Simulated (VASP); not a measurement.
# HgS (F-43m) in VASP: a series of runs, part 2 of 2

VASP 6.6.1.

## (5) Equation of state, PBEsol, 25.55 Å³/atom (volume scaled by 1.02)

The input, INCAR:

```
PREC = Accurate
ENCUT = 520
EDIFF = 1E-7
ISMEAR = -1
SIGMA = 0.05
LREAL = F
LASPH = T
NELM = 60
ALGO = Normal
ISIF = 2
LWAVE = F
LCHARG = F
GGA = PS
NBANDS = 16
```

The input, KPOINTS:

```
regular mesh
0
Gamma
  8 8 8
```

The input, POSCAR:

```
HgS
1.0
    0.0000000000      2.9452270548      2.9452270548
    2.9452270548      0.0000000000      2.9452270548
    2.9452270548      2.9452270548      0.0000000000
Hg S
1 1
Direct
    0.0000000000      0.0000000000      0.0000000000
    0.7500000000      0.7500000000      0.7500000000
```

Run with:

```
$ cat potpaw_PBE.64/Hg/POTCAR potpaw_PBE.64/S/POTCAR > POTCAR
$ mpirun -np 1 vasp_std > vasp.out
```

It took 21 s on 1 thread of Intel Xeon Platinum 8175M at 2.50GHz (Skylake/Cascade Lake), shared host; peak memory 0.18 GiB.

Results (log left out):

```yaml
Free_energy: -5.2777 eV
Pressure: -0.1 GPa
Band_gap_on_the_k_mesh: none (metal or under the smearing width)
```

Caveat: the PAW data sets were made with another functional, which shifts forces and pressure a little.

## (6) Equation of state, PBEsol, 26.05 Å³/atom (volume scaled by 1.04)

INCAR is that of step 5.

KPOINTS is that of step 5.

The input, POSCAR:

```
HgS
1.0
    0.0000000000      2.9643524417      2.9643524417
    2.9643524417      0.0000000000      2.9643524417
    2.9643524417      2.9643524417      0.0000000000
Hg S
1 1
Direct
    0.0000000000      0.0000000000      0.0000000000
    0.7500000000      0.7500000000      0.7500000000
```

Potentials or basis: VASP PAW PBE potentials, release 64 (Hg, S).

Run with:

```
$ cat potpaw_PBE.64/Hg/POTCAR potpaw_PBE.64/S/POTCAR > POTCAR
$ mpirun -np 1 vasp_std > vasp.out
```

Run time: 22 s. Hardware: 1 thread of Intel Xeon Platinum 8175M at 2.50GHz (Skylake/Cascade Lake), shared host; peak memory 0.18 GiB.

Results (log left out):

```yaml
Free_energy: -5.2741 eV
Pressure: -1.2 GPa
Band_gap_on_the_k_mesh: none (metal or under the smearing width)
```

Caveat: the PAW data sets were made with another functional, which shifts forces and pressure a little.

## (7) Equation of state, PBEsol, 26.55 Å³/atom (volume scaled by 1.06)

INCAR is that of step 6.

KPOINTS is that of step 6.

The input, POSCAR:

```
HgS
1.0
    0.0000000000      2.9832341765      2.9832341765
    2.9832341765      0.0000000000      2.9832341765
    2.9832341765      2.9832341765      0.0000000000
Hg S
1 1
Direct
    0.0000000000      0.0000000000      0.0000000000
    0.7500000000      0.7500000000      0.7500000000
```

Run with:

```
$ cat potpaw_PBE.64/Hg/POTCAR potpaw_PBE.64/S/POTCAR > POTCAR
$ mpirun -np 1 vasp_std > vasp.out
```

It took 22 s on 1 thread of Intel Xeon Platinum 8175M at 2.50GHz (Skylake/Cascade Lake), shared host; peak memory 0.18 GiB.

The run converged. Its results:

```yaml
Free_energy: -5.2640 eV
Pressure: -2.2 GPa
Band_gap_on_the_k_mesh: none (metal or under the smearing width)
```

Caveat: the PAW data sets were made with another functional, which shifts forces and pressure a little.

## (8) Equation of state, PBEsol

No new run: the results of the series are fitted here.

What came out:

```
Equilibrium volume                      : 25.54 Å³/atom
Bulk modulus                            : 60 GPa
Pressure derivative of the bulk modulus : 4.9
```

Energy against volume, from the lowest point:
```tsv
volume (Å³/atom)	energy (meV/atom)
23.544	34.37
24.045	18.51
24.546	7.88
25.047	1.86
25.548	0.00
26.049	1.81
26.550	6.88
```

Caveat: the PAW data sets were made with another functional, which shifts forces and pressure a little. The run has no spin-orbit coupling, so splittings on Hg are missing.

## (9) Equation of state, PBE, 23.54 Å³/atom (volume scaled by 0.94)

The input, INCAR:

```
SYSTEM = HgS
PREC = Accurate ; ENCUT = 520
EDIFF = 1E-7 ; ISMEAR = -1
SIGMA = 0.05 ; LREAL = .False.
LASPH = .True. ; NELM = 100
ALGO = Normal ; ISIF = 2
LWAVE = .False. ; LCHARG = .False.
GGA = PE ; NBANDS = 16
```

The input, KPOINTS:

```
Automatic mesh
0
Gamma
  8 8 8
  0 0 0
```

The input, POSCAR:

```
HgS
1.0
    0.0000000000      2.8661220162      2.8661220162
    2.8661220162      0.0000000000      2.8661220162
    2.8661220162      2.8661220162      0.0000000000
Hg S
1 1
Direct
    0.0000000000      0.0000000000      0.0000000000
    0.7500000000      0.7500000000      0.7500000000
```

Potentials or basis: VASP PAW PBE potentials, release 64 (Hg, S).

Run with:

```
$ cat potpaw_PBE.64/Hg/POTCAR potpaw_PBE.64/S/POTCAR > POTCAR
$ mpirun -np 1 vasp_std > vasp.out
```

Run time: 22 s. Hardware: 1 thread of Intel Xeon Platinum 8488C (Sapphire Rapids), shared host; peak memory 0.17 GiB.

The run converged. Its results:

```
Free energy            : -4.3690 eV
Pressure               : 9.7 GPa
Band gap on the k mesh : none (metal or under the smearing width)
```

## (10) Equation of state, PBE, 24.05 Å³/atom (volume scaled by 0.96)

The input, INCAR:

```
SYSTEM = HgS
  ALGO = Normal
  EDIFF = 1E-7
  ENCUT = 520
  GGA = PE
  ISIF = 2
  ISMEAR = -1
  LASPH = .True.
  LCHARG = .False.
  LREAL = .False.
  LWAVE = .False.
  NBANDS = 16
  NELM = 100
  PREC = Accurate
  SIGMA = 0.05
```

The input, KPOINTS:

```
k-points
0
Gamma
  8 8 8
  0 0 0
```

The input, POSCAR:

```
HgS
1.0
    0.0000000000      2.8863066391      2.8863066391
    2.8863066391      0.0000000000      2.8863066391
    2.8863066391      2.8863066391      0.0000000000
Hg S
1 1
Direct
    0.0000000000      0.0000000000      0.0000000000
    0.7500000000      0.7500000000      0.7500000000
```

Run with:

```
$ cat potpaw_PBE.64/Hg/POTCAR potpaw_PBE.64/S/POTCAR > POTCAR
$ mpirun -np 1 vasp_std > vasp.out
```

Run time: 21 s. Hardware: 1 thread of Intel Xeon Platinum 8488C (Sapphire Rapids), shared host; peak memory 0.17 GiB.

It converged, with:

```yaml
Free_energy: -4.4241 eV
Pressure: 7.8 GPa
Band_gap_on_the_k_mesh: none (metal or under the smearing width)
```

## (11) Equation of state, PBE, 24.55 Å³/atom (volume scaled by 0.98)

The input, INCAR:

```
SYSTEM = HgS
PREC     = Accurate       ! precision mode
ENCUT    = 520            ! plane-wave cutoff, eV
EDIFF    = 1E-7           ! SCF threshold, eV
ISMEAR   = -1             ! smearing method
SIGMA    = 0.05           ! smearing width, eV
LREAL    = .FALSE.        ! projectors in reciprocal space
LASPH    = .TRUE.         ! aspherical terms in the spheres
NELM     = 100            ! most SCF steps
ALGO     = Normal         ! electronic algorithm
ISIF     = 2              ! what is computed and relaxed
LWAVE    = .FALSE.        ! write WAVECAR
LCHARG   = .FALSE.        ! write CHGCAR
GGA      = PE             ! functional
NBANDS   = 16             ! bands
```

The input, KPOINTS:

```
Automatic mesh
0
G
  8 8 8
  0 0 0
```

The input, POSCAR:

```
HgS
1.0
    0.0000000000      2.9062128311      2.9062128311
    2.9062128311      0.0000000000      2.9062128311
    2.9062128311      2.9062128311      0.0000000000
Hg S
1 1
Direct
    0.0000000000      0.0000000000      0.0000000000
    0.7500000000      0.7500000000      0.7500000000
```

Run with:

```
$ cat potpaw_PBE.64/Hg/POTCAR potpaw_PBE.64/S/POTCAR > POTCAR
$ mpirun -np 1 vasp_std > vasp.out
```

It took 19 s on 1 thread of Intel Xeon Platinum 8488C (Sapphire Rapids), shared host; peak memory 0.18 GiB.

Results (log left out):

```
Free energy            : -4.4679 eV
Pressure               : 6.1 GPa
Band gap on the k mesh : none (metal or under the smearing width)
```

## (12) Equation of state, PBE, 25.55 Å³/atom (volume scaled by 1.02)

The input, INCAR:

```
SYSTEM = HgS
PREC = Accurate ; ENCUT = 520
EDIFF = 1E-7 ; ISMEAR = -1
SIGMA = 0.05 ; LREAL = .False.
LASPH = .True. ; NELM = 100
ALGO = Normal ; ISIF = 2
LWAVE = .False. ; LCHARG = .False.
GGA = PE ; NBANDS = 16
```

The input, KPOINTS:

```
regular mesh
0
Gamma
  8 8 8
  0 0 0
```

The input, POSCAR:

```
HgS
1.0
    0.0000000000      2.9452270548      2.9452270548
    2.9452270548      0.0000000000      2.9452270548
    2.9452270548      2.9452270548      0.0000000000
Hg S
1 1
Direct
    0.0000000000      0.0000000000      0.0000000000
    0.7500000000      0.7500000000      0.7500000000
```

Potentials or basis: VASP PAW PBE potentials, release 64 (Hg, S).

Run with:

```
$ cat potpaw_PBE.64/Hg/POTCAR potpaw_PBE.64/S/POTCAR > POTCAR
$ mpirun -np 1 vasp_std > vasp.out
```

Wall time 17 s (1 thread of Intel Xeon Platinum 8488C (Sapphire Rapids), shared host); peak memory 0.18 GiB.

Results (log left out):

```
Free energy            : -4.5264 eV
Pressure               : 3.2 GPa
Band gap on the k mesh : none (metal or under the smearing width)
```

## (13) Equation of state, PBE, 26.05 Å³/atom (volume scaled by 1.04)

The input, INCAR:

```
SYSTEM = HgS
PREC = Accurate
ENCUT = 520
EDIFF = 1E-7
ISMEAR = -1
SIGMA = 0.05
LREAL = .FALSE.
LASPH = .TRUE.
NELM = 100
ALGO = Normal
ISIF = 2
LWAVE = .FALSE.
LCHARG = .FALSE.
GGA = PE
NBANDS = 16
```

The input, KPOINTS:

```
regular mesh
0
G
  8 8 8
  0 0 0
```

The input, POSCAR:

```
HgS
1.0
    0.0000000000      2.9643524417      2.9643524417
    2.9643524417      0.0000000000      2.9643524417
    2.9643524417      2.9643524417      0.0000000000
Hg S
1 1
Direct
    0.0000000000      0.0000000000      0.0000000000
    0.7500000000      0.7500000000      0.7500000000
```

Run with:

```
$ cat potpaw_PBE.64/Hg/POTCAR potpaw_PBE.64/S/POTCAR > POTCAR
$ mpirun -np 1 vasp_std > vasp.out
```

Run time: 18 s. Hardware: 1 thread of Intel Xeon Platinum 8488C (Sapphire Rapids), shared host; peak memory 0.18 GiB.

It converged, with:

| Quantity | Value |
| --- | --- |
| Free energy | -4.5430 eV |
| Pressure | 2.0 GPa |
| Band gap on the k mesh | none (metal or under the smearing width) |

## (14) Equation of state, PBE, 26.55 Å³/atom (volume scaled by 1.06)

The input, INCAR:

```
  ALGO = Normal
  EDIFF = 1E-7
  ENCUT = 520
  GGA = PE
  ISIF = 2
  ISMEAR = -1
  LASPH = T
  LCHARG = F
  LREAL = F
  LWAVE = F
  NBANDS = 16
  NELM = 80
  PREC = Accurate
  SIGMA = 0.05
```

The input, KPOINTS:

```
k-points
0
Gamma
  8 8 8
```

The input, POSCAR:

```
HgS
1.0
    0.0000000000      2.9832341765      2.9832341765
    2.9832341765      0.0000000000      2.9832341765
    2.9832341765      2.9832341765      0.0000000000
Hg S
1 1
Direct
    0.0000000000      0.0000000000      0.0000000000
    0.7500000000      0.7500000000      0.7500000000
```

Run with:

```
$ cat potpaw_PBE.64/Hg/POTCAR potpaw_PBE.64/S/POTCAR > POTCAR
$ mpirun -np 1 vasp_std > vasp.out
```

Run time: 19 s. Hardware: 1 thread of Intel Xeon Platinum 8488C (Sapphire Rapids), shared host; peak memory 0.17 GiB.

It converged, with:

| Item | Value |
| --- | --- |
| Free energy | -4.5524 eV |
| Pressure | 0.9 GPa |
| Band gap on the k mesh | none (metal or under the smearing width) |

## (15) Equation of state, PBE

Potentials or basis: VASP PAW PBE potentials, release 64 (Hg, S).

No new run: the results of the series are fitted here.

What came out:

| Property | Result |
| --- | --- |
| Equilibrium volume | 27.04 Å³/atom (rough: see the caveat) |
| Bulk modulus | 50 GPa (rough) |

Energy against volume, from the lowest point:
```tsv
volume (Å³/atom)	energy (meV/atom)
23.544	91.69
24.045	64.16
24.546	42.25
25.047	25.37
25.548	13.02
26.049	4.71
26.550	0.00
```

Caveat: the minimum lies near or beyond the end of the volumes run. The run has no spin-orbit coupling, so splittings on Hg are missing.
